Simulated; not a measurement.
# Sc3InN (Pm-3m): reference runs

Aim: a first look at Sc3InN with PBE, on the cell as given and on a disturbed one.

Program: an electronic-structure code. These are calculated values, not measurements. Logs are shortened: lines on timing, memory, paths and dates and some standing lists are left out, and cuts for length are marked.

### 1 Starting point

It takes space group Pm-3m (No. 221, cubic). The conventional cell has a = 4.448 Å, b = 4.448 Å, c = 4.448 Å, α = 90.00°, β = 90.00°, γ = 90.00°. In (site symmetry m-3m) has 12 Sc at 3.15 Å as nearest neighbours. Sc (site symmetry 4/mmm) is surrounded by 2 N at 2.22 Å. Around N (site symmetry m-3m) lie 6 Sc at 2.22 Å.

### 2 Single point, PBE

Contents of input.yaml:

```yaml
crystal:
  lattice:
    - [4.4482, 0.0, 0.0]
    - [0.0, 4.4482, 0.0]
    - [0.0, 0.0, 4.4482]
  atoms:
    - { symbol: In, position: [0.0, 0.0, 0.0] }
    - { symbol: Sc, position: [0.5, 0.0, 0.5] }
    - { symbol: Sc, position: [0.0, 0.5, 0.5] }
    - { symbol: Sc, position: [0.5, 0.5, 0.0] }
    - { symbol: "N", position: [0.5, 0.5, 0.5] }
hamiltonian:
  xc: pbe
  pseudopotentials: { kind: paw }
kpoints:
  mp_grid: { grid: [6, 6, 6] }
scf:
  occupations: { method: fermi_dirac, width: 0.05 }
output:
  forces: true
  stress: true
  eigenvalues: true
```

Potentials or basis: built-in PAW.

The run is started by

```sh
$ dft run input.yaml --threads 2 --pin off --max-ram 5120MiB --backend cpu --events-out ev --progress --plain --runs-dir out
```

Log:

```text
Warning: RAYON_NUM_THREADS=2 ignored (pool sized by the plan → 2); use --threads N
Engine: dft, x86_64-unknown-linux-gnu
Pseudopotentials: kind: paw
Pseudopotential: In, paw, valence charge 13, recommended cutoff 420 eV (normal), In.paw
Pseudopotential: Sc, paw, valence charge 11, recommended cutoff 420 eV (normal), Sc.paw
Pseudopotential: N, paw, valence charge 5, recommended cutoff 420 eV (normal), N.paw
Functional definition: PBE
  parameter kappa = 0.804
  parameter beta = 0.06672455060314922
  exchange = pbe_x(kappa = kappa, mu = beta*pi^2/3)
  correlation = pbe_c(beta = beta)
Crystal: 5 atoms, lattice volume = 88.014 Å³
Basis set: ecut = 420 eV, 1743 PW (Γ), exchange–correlation on 60×60×60 points (8 copies of the dense FFT grid, shifted against one another)
Bands: 31, of which v1, the nominal top of the filled ones, is band 26 counted from 1 (25 counted from 0)
Symmetry: 48 space group operations
Space group: Pm-3m (ITA 221), of the structure as read, at distance tolerance 4.4e-5 Å
k-points: 20 of 216
Non-local potential: In, projectors of the file, l = 0: 2, l = 1: 2, l = 2: 2, l = 3: 2
Non-local potential: Sc, projectors of the file, l = 0: 3, l = 1: 2, l = 2: 3, l = 3: 1
Non-local potential: N, projectors of the file, l = 0: 2, l = 1: 2, l = 2: 1
PAW form: soft (Blöchl's): semilocal exchange-correlation on the pseudo side does not see the compensation charge
PAW one-centre angular grid: In, 590 points (default); XC on 64 Gauss nodes
PAW one-centre angular grid: Sc, 590 points (default); XC on 64 Gauss nodes
PAW one-centre angular grid: N, 110 points (default); XC on 64 Gauss nodes
Initial density: superposition of atomic densities (neutral atoms: chi_scale 0, normalization atom), corrected by the library's trained network
Initial wavefunctions: pseudopotential atomic-orbital guess
Functional: x = pbe(κ = 0.804, μ = 0.2195149727645171), c = pbe(β = 0.06672455060314922)
SCF iter   1: F=—  HF=-12394.889194 eV  |F-HF|=—  |Δ(HF+E_count)|=         —  Δρ=1.23e-3  dr2=1.23e-3  ethr=1.77e-3  ⟨swp⟩=5.0  Hψ=2568  notcnv=0
preconditioner: auto → Kerker (q_TF=auto, 2.491 Å⁻¹)  [metal: Δε(μ)=0.085 eV  Ē_g=9.352 eV  σ=0.050 eV  W_gap=0.36  n_scr=26 (ndim 8)  ℏωp=20.6 eV  f_vac=0.000  D(μ)=3.04/eV (n_scr^D=26)]
SCF iter   2: F=—  HF=-12394.888802 eV  |F-HF|=—  |Δ(HF+E_count)|=   3.92e-4  Δρ=7.07e-4  dr2=4.80e-4  ethr=2.42e-6  ⟨swp⟩=1.9  Hψ=843  notcnv=0
SCF iter   3: F=—  HF=-12394.888842 eV  |F-HF|=—  |Δ(HF+E_count)|=   3.96e-5  Δρ=2.76e-4  dr2=7.87e-5  ethr=9.41e-7  ⟨swp⟩=2.0  Hψ=779  notcnv=0
SCF iter   4: F=—  HF=-12394.888455 eV  |F-HF|=—  |Δ(HF+E_count)|=   3.86e-4  Δρ=7.34e-5  dr2=6.18e-6  ethr=1.54e-7  ⟨swp⟩=2.0  Hψ=847  notcnv=0
SCF iter   5: F=—  HF=-12394.888455 eV  |F-HF|=—  |Δ(HF+E_count)|=   5.47e-7  Δρ=2.31e-5  dr2=2.87e-7  ethr=1.21e-8  ⟨swp⟩=2.0  Hψ=780  notcnv=0
SCF iter   6: F=-12394.888455 eV  HF=-12394.888455 eV  |F-HF|=2.22e-9  |Δ(HF+E_count)|=   1.99e-7  Δρ=4.21e-6  dr2=1.15e-8  ethr=1.96e-10  ⟨swp⟩=5.4  Hψ=2235  notcnv=0
SCF 1 converged in 6 iterations: F = -12394.888455 eV  dr2 = 1.15e-8
SCF converged after 6 iterations
Free energy (F): -12394.888455 eV
Harris-Foulkes:  -12394.888455 eV  (|F-HF|=2.22e-9)
Internal energy: -12394.864214 eV  (E = F + TS)
E sigma→0 (E₀):  -12394.876335 eV
Entropy (-TS):   -0.024241 eV (-4.848 meV/atom)
Fermi energy:    12.244981 eV
--- Per-component energies (eV) ---
  E_band       = -397.760349
  E_kinetic    = 1164.639428
  E_local      = -3428.785891  (includes V_loc(G=0)·N_el)
  E_nonlocal   = 657.641572
  E_hartree    = 1224.091430
  E_xc         = -593.630309
  E_vxc        = -570.346157  (∫ρ·V_xc dr)
  E_paw        = -7147.358239  (= ΣΔE_a)
  E_vpaw       = -669.091048  (= ΣTr[D̂ρ^β])
  E_aug_tail   = 0.000141  (compensation charges beyond the density's cutoff)
  E_ewald      = -4271.462346
  E_smearing   = -0.024241  (= −TS)
  E_closure    = -0.000000  (closes the sum)
  Σ components = -12394.888455   (vs F -12394.888455, Δ=0.00e0)
--- Forces (eV/Å), atoms counted from 1 ---
  atom   1  In    -0.00000000     0.00000000     0.00000000
  atom   2  Sc    -0.00000000    -0.00000000     0.00000000
  atom   3  Sc     0.00000000    -0.00000000    -0.00000000
  atom   4  Sc    -0.00000000    -0.00000000     0.00000000
  atom   5  N      0.00000000    -0.00000000     0.00000000
  max |Σ_I F_I| component: 4.81e-29 eV/Å
--- Stress (GPa, compression-positive) ---
        1.617072      -0.000000      -0.000000
       -0.000000       1.617072       0.000000
        0.000000       0.000000       1.617072
  P = ⅓ Tr σ = 1.6171 GPa (16.171 kbar)
--- Band table (eV; the first three rows and the last of 20) ---
  k-point 0: bands = ["-37.3337", "-37.2320", "-37.2320", "-16.1631", "-16.1631", "-16.1631", "-15.9209", "-15.9209", "-15.9209", "-15.7526", "-15.7526", "-15.7526", "-2.6956", "-1.8414", "-1.8414", "-1.8389", "-1.8389", "-1.8389", "5.0055", "9.1467", "9.1467", "9.1467", "11.3242", "11.3242", "11.6667", "11.6667", "11.6667", "13.6644", "13.6644", "13.6644", "14.4966"]
  k-point 1: bands = ["-37.3276", "-37.2380", "-37.2319", "-16.1476", "-16.1476", "-16.1423", "-15.9261", "-15.9261", "-15.9231", "-15.7869", "-15.7635", "-15.7635", "-2.5876", "-1.8383", "-1.8378", "-1.8360", "-1.8360", "-1.8311", "5.1710", "8.6966", "9.0653", "9.0653", "10.8423", "11.5342", "11.5342", "11.5347", "11.7359", "13.2622", "13.6754", "13.6754", "14.3533"]
  k-point 2: bands = ["-37.3121", "-37.2533", "-37.2318", "-16.1103", "-16.1103", "-16.0817", "-15.9427", "-15.9427", "-15.9275", "-15.8745", "-15.7856", "-15.7856", "-2.3598", "-1.8370", "-1.8308", "-1.8302", "-1.8302", "-1.8105", "5.5434", "8.0694", "8.9180", "8.9180", "9.5572", "11.2770", "11.2770", "11.8969", "12.0781", "13.3091", "14.0367", "14.0367", "14.0501"]
  k-point 19: bands = ["-37.2650", "-37.2650", "-37.2650", "-16.4249", "-16.1312", "-16.1312", "-16.1312", "-15.7941", "-15.7941", "-15.7941", "-15.7157", "-15.7157", "-1.8545", "-1.8545", "-1.8545", "-1.7820", "-1.7820", "-1.3429", "6.7434", "6.9282", "6.9282", "6.9282", "10.7690", "10.7690", "10.7690", "12.8739", "12.8739", "12.8739", "13.4347", "13.4348", "13.4348"]
```

It took 3.8 s on 2 threads of Intel Xeon at 2.70GHz, shared host; peak memory 0.41 GiB.

Results:

| Property | Result |
| --- | --- |
| Free energy | -12394.8885 eV |
| Pressure | 1.6 GPa |
| Band gap on the k mesh | none (metal or under the smearing width) |

Levels at points of the mesh, in eV from the Fermi level:
```
              k point  band 23  band 24  band 25  band 26  band 27  band 28
   (0.00, 0.00, 0.00)    -0.92    -0.92    -0.58    -0.58    -0.58     1.42
  (0.00, 0.00, -0.50)    -3.39    -1.09    -1.09    -0.25     0.24     1.21
 (0.00, -0.50, -0.50)    -2.27    -2.27    -1.17     0.91     0.91     1.00
(-0.50, -0.50, -0.50)    -1.48    -1.48    -1.48     0.63     0.63     0.63
```

### 3 Single point, PBE (atoms moved at random, drawn with an rms of 0.05 Å)

Contents of input.yaml:

```yaml
crystal:
  lattice:
    - [4.4482, 0.0, 0.0]
    - [0.0, 4.4482, 0.0]
    - [0.0, 0.0, 4.4482]
  atoms:
    - { symbol: In, position: [0.007833, -0.00089, 0.00153] }
    - { symbol: Sc, position: [0.496528, -0.000309, 0.49883] }
    - { symbol: Sc, position: [-0.002235, 0.493009, 0.500845] }
    - { symbol: Sc, position: [0.499807, 0.508212, -0.009053] }
    - { symbol: "N", position: [0.495597, 0.507914, 0.493265] }
hamiltonian:
  xc: pbe
  pseudopotentials: { kind: paw }
kpoints:
  mp_grid: { grid: [6, 6, 6] }
scf:
  occupations: { method: fermi_dirac, width: 0.05 }
output:
  forces: true
  stress: true
  eigenvalues: true
```

Potentials or basis: built-in PAW.

The run is started by

```sh
$ dft run input.yaml --threads 2 --pin off --max-ram 5120MiB --backend cpu --events-out ev --progress --plain --runs-dir out
```

Log:

```text
Warning: RAYON_NUM_THREADS=2 ignored (pool sized by the plan → 2); use --threads N
[... 10 set-up lines as earlier in the session ...]
Crystal: 5 atoms, lattice volume = 88.014 Å³
Basis set: ecut = 420 eV, 1743 PW (Γ), exchange–correlation on 60×60×60 points (8 copies of the dense FFT grid, shifted against one another)
Bands: 31, of which v1, the nominal top of the filled ones, is band 26 counted from 1 (25 counted from 0)
Symmetry: 1 space group operations
Space group: P1 (ITA 1), of the structure as read, at distance tolerance 4.4e-5 Å
k-points: 112 of 216 (time reversal used)
[... 1 set-up line as earlier in the session ...]
[... 29 lines left out ...]
  E_nonlocal   = 657.680647
  E_hartree    = 1224.766196
  E_xc         = -593.645183
  E_vxc        = -570.365252  (∫ρ·V_xc dr)
  E_paw        = -7147.364838  (= ΣΔE_a)
  E_vpaw       = -669.099051  (= ΣTr[D̂ρ^β])
  E_aug_tail   = 0.000142  (compensation charges beyond the density's cutoff)
  E_ewald      = -4270.746332
  E_smearing   = -0.024379  (= −TS)
  E_closure    = -0.000000  (closes the sum)
  Σ components = -12394.857072   (vs F -12394.857072, Δ=0.00e0)
--- Forces (eV/Å), atoms counted from 1 ---
  atom   1  In    -0.26121159     0.08203575    -0.09885774
  atom   2  Sc     0.12136336     0.23361351    -0.12120372
  atom   3  Sc    -0.02462348     0.30187152    -0.19549188
  atom   4  Sc     0.00086754    -0.25888550     0.33587643
  atom   5  N      0.16359451    -0.35861900     0.07968203
  max |Σ_I F_I| component: 1.63e-5 eV/Å
--- Stress (GPa, compression-positive) ---
        1.698803      -0.049797       0.001870
       -0.049797       1.757890       0.000086
        0.001870       0.000086       1.697422
  P = ⅓ Tr σ = 1.7180 GPa (17.180 kbar)
--- Band table (eV; the first three rows and the last of 112) ---
  k-point 0: bands = ["-37.3338", "-37.2340", "-37.2288", "-16.1648", "-16.1645", "-16.1622", "-15.9230", "-15.9205", "-15.9183", "-15.7540", "-15.7522", "-15.7509", "-2.6928", "-1.8437", "-1.8435", "-1.8414", "-1.8411", "-1.8405", "5.0057", "9.1306", "9.1400", "9.1449", "11.3195", "11.3266", "11.6669", "11.6720", "11.6786", "13.6461", "13.6532", "13.6629", "14.4929"]
  k-point 1: bands = ["-37.3278", "-37.2378", "-37.2308", "-16.1512", "-16.1492", "-16.1400", "-15.9309", "-15.9239", "-15.9194", "-15.7865", "-15.7647", "-15.7619", "-2.5849", "-1.8406", "-1.8402", "-1.8384", "-1.8378", "-1.8331", "5.1711", "8.6926", "9.0505", "9.0613", "10.8396", "11.4912", "11.5383", "11.5787", "11.7497", "13.2588", "13.6599", "13.6691", "14.3655"]
  k-point 2: bands = ["-37.3126", "-37.2520", "-37.2314", "-16.1151", "-16.1120", "-16.0802", "-15.9478", "-15.9408", "-15.9220", "-15.8730", "-15.7861", "-15.7846", "-2.3572", "-1.8393", "-1.8333", "-1.8324", "-1.8319", "-1.8127", "5.5432", "8.0670", "8.9035", "8.9140", "9.5573", "11.2750", "11.2799", "11.9086", "12.0829", "13.3073", "13.9451", "14.0246", "14.1385"]
  k-point 111: bands = ["-37.2693", "-37.2636", "-37.2608", "-16.4265", "-16.1329", "-16.1316", "-16.1299", "-15.7951", "-15.7939", "-15.7910", "-15.7188", "-15.7130", "-1.8573", "-1.8569", "-1.8562", "-1.7844", "-1.7841", "-1.3439", "6.7429", "6.9297", "6.9310", "6.9342", "10.7678", "10.7694", "10.7717", "12.8677", "12.8719", "12.8809", "13.4289", "13.4378", "13.4386"]
```

It took 21 s on 2 threads of Intel Xeon at 2.70GHz, shared host; peak memory 0.52 GiB.

What came out:

| Property | Result |
| --- | --- |
| Free energy | -12394.8571 eV |
| Pressure | 1.7 GPa |
| Largest force | 0.424 eV/Å |
| Band gap on the k mesh | none (metal or under the smearing width) |

Forces in eV/Å, atoms in the order of the input:
```
In  -0.261  0.082 -0.099
Sc   0.121  0.234 -0.121
Sc  -0.025  0.302 -0.195
Sc   0.001 -0.259  0.336
N    0.164 -0.359  0.080
```

Levels at points of the mesh, in eV from the Fermi level:
```tsv
k point	band 21	band 22	band 23	band 24	band 25	band 26	band 27	band 28	band 29	band 30
(0.00, 0.00, 0.00)	-3.11	-3.10	-0.93	-0.92	-0.58	-0.57	-0.57	1.40	1.41	1.42
(0.00, 0.00, -0.50)	-3.60	-3.41	-3.39	-1.09	-1.08	-0.24	0.24	1.20	1.62	2.15
(0.00, -0.50, 0.00)	-3.60	-3.41	-3.39	-1.08	-1.08	-0.25	0.24	1.21	1.63	2.13
(0.00, -0.50, -0.50)	-5.24	-3.78	-2.27	-2.27	-1.17	0.91	0.91	1.00	1.00	1.56
(-0.50, 0.00, 0.00)	-3.61	-3.39	-3.38	-1.09	-1.09	-0.25	0.24	1.21	1.61	2.15
(-0.50, 0.00, -0.50)	-5.23	-3.76	-2.27	-2.27	-1.17	0.89	0.91	1.01	1.03	1.55
(-0.50, -0.50, 0.00)	-5.23	-3.77	-2.27	-2.27	-1.18	0.90	0.92	1.00	1.01	1.55
(-0.50, -0.50, -0.50)	-5.31	-5.31	-1.48	-1.48	-1.47	0.62	0.63	0.63	1.18	1.19
```
